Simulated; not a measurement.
HfS2:

```
Hf S
1.0
     3.63966    0.00000    0.00000
    -1.81983    3.15204    0.00000
     0.00000    0.00000    6.05556
Hf S
1 2
Direct
  0.00000 0.00000 0.00000
  0.33333 0.66667 0.23605
  0.66667 0.33333 0.76395
```

The cell is a database's computed one.

Base run:

```yaml
Program: an electronic-structure code
Functional: PBEsol
Potentials_or_basis: all-electron LAPW, non-relativistic
Cutoff: 231 eV (chosen from the basis error)
Basis_error_allowed: 0.002 eV/atom
k_mesh: 8 × 8 × 5
Occupations: fermi-dirac, width 0.05 eV
Spin: no spin polarisation
```

Its results: band gap on the k mesh 0.94 eV, indirect (least direct gap 1.57 eV); pressure 1.4 GPa; largest force 0.334 eV/Å.

Q: The run is repeated on the same cell with these changes: potentials or basis from all-electron LAPW, non-relativistic to all-electron LAPW, scalar-relativistic. What comes out?

A: Band gap on the k mesh 1.11 eV, indirect (least direct gap 1.84 eV); pressure -1.4 GPa; largest force 0.011 eV/Å.

Caveats: spin-orbit coupling is left out, which moves the levels of the heavy elements; this functional lacks dispersion, which binds the layers, so the pressure and a relaxed spacing across them are unreliable; relativity is left out, which matters for the heavier elements (some runs).

The runs don't all hold the same shells in valence.

Time and hardware: of two timed runs behind this (PBEsol band structure; inputs of 3 atoms), the shorter took 26 s of wall time and the longer 28 s, on 2 threads of Intel Xeon at 2.5 GHz (Skylake/Cascade Lake). Launch command: `dft run input.yaml --threads 2 --pin off --max-ram 8192MiB --backend cpu --events-out ev --progress --plain --runs-dir out`. The hosts were shared with other jobs. The program was a development build.
